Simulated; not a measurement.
The system is EuZn2P2.

```
Eu Zn P
1.0
     4.06419    0.00000    0.00000
    -2.03209    3.51969    0.00000
     0.00000    0.00000    6.91073
Eu Zn P
1 2 2
Cartesian
  0.0000 0.0000 0.0000
  0.0000 2.3465 4.3818
  2.0321 1.1732 2.5289
  0.0000 2.3465 1.8675
  2.0321 1.1732 5.0432
```

The cell is a database's computed one.

Base run:

* Program: an electronic-structure code
* Functional: PBE
* Potentials or basis: built-in PAW
* Cutoff: 420 eV (not typed: the program's choice for these potentials)
* k mesh: 6 × 6 × 4
* Occupations: fermi-dirac, width 0.05 eV
* Spin: collinear spin, ferromagnetic start
* Starting moments: [8.8, 0.0, 0.0, 0.0, 0.0] μB
* Fixed moment: 8.8 μB

Its results: pressure 1.1 GPa; site moments Eu +6.94; Zn +0.09; P +0.24 μB; largest force 0.460 eV/Å.

Task: The run is repeated on the same cell with these changes: fixed moment from 8.8 μB to 14 μB; moments at the start from [8.8, 0.0, 0.0, 0.0, 0.0] to [14.0, 0.0, 0.0, 0.0, 0.0]. What comes out?

Result: Pressure 15.3 GPa; site moments Eu +7.32; Zn +0.39; P +1.01 μB; largest force 0.596 eV/Å.

Caveats: the total moment is fixed, so each spin has its own Fermi level; a cell with one magnetic atom can't hold antiferromagnetic order, which such compounds often take; the thresholds are loose for stress.

Run times: of two timed runs behind this (PBE single point; inputs of 5 atoms), the shorter took 2.6 s of wall time and the longer 3.5 s, on 2 threads of AMD EPYC 9R45 (Zen 5). Launch command: `dft run input.yaml --threads 2 --pin off --max-ram 5632MiB --backend cpu --events-out ev --progress --plain --runs-dir out`. The hosts were shared, and the program was a development build.
